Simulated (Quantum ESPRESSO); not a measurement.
The system is MnSe.

```
CELL_PARAMETERS angstrom
0.00000 2.73429 2.73429
2.73429 0.00000 2.73429
2.73429 2.73429 0.00000
ATOMIC_POSITIONS crystal
Se 0.50000 0.50000 0.50000
Mn 0.00000 0.00000 0.00000
```

The cell is a database's computed one.

Base run:

```yaml
Program: Quantum ESPRESSO 7.5
Functional: PBEsol
Potentials_or_basis: PseudoDojo 0.4.1 SR PBEsol standard
Cutoff: 1306 eV
Density_cutoff: 5225 eV
k_mesh: 8 × 8 × 8
Occupations: fermi-dirac, width 0.05 eV
Spin: collinear spin, ferromagnetic start
Starting_moments: "[0.0, 4.0] μB"
```

Its results: band gap on the k mesh none (metal or under the smearing width); pressure -5.9 GPa; net moment 4.72 μB per cell; site moments Se +0.11; Mn +4.29 μB.

**Question.** The run is repeated on the same cell with these changes: functional from PBEsol to LDA; potentials or basis from PseudoDojo 0.4.1 SR PBEsol standard to PseudoDojo 0.4.1 SR LDA standard. What comes out?

**Answer.** Band gap on the k mesh none (metal or under the smearing width); pressure -9.0 GPa; net moment 4.66 μB per cell; site moments Se +0.12; Mn +4.21 μB.

Caveats: a cell with one magnetic atom can't hold antiferromagnetic order, which such compounds often take; semilocal functionals often make such compounds metallic where correlation or magnetic order opens a gap, which also shifts bond lengths.

Not every run made on this cell is shown here.

Wall times with 2 atoms in the input: PBEsol band structure, 2.6 min on one thread of Intel Xeon Platinum 8488C (Sapphire Rapids); LDA band structure, 3.7 min on one thread of Arm Neoverse V2. This isn't a like-for-like benchmark. The hosts were shared with other jobs.
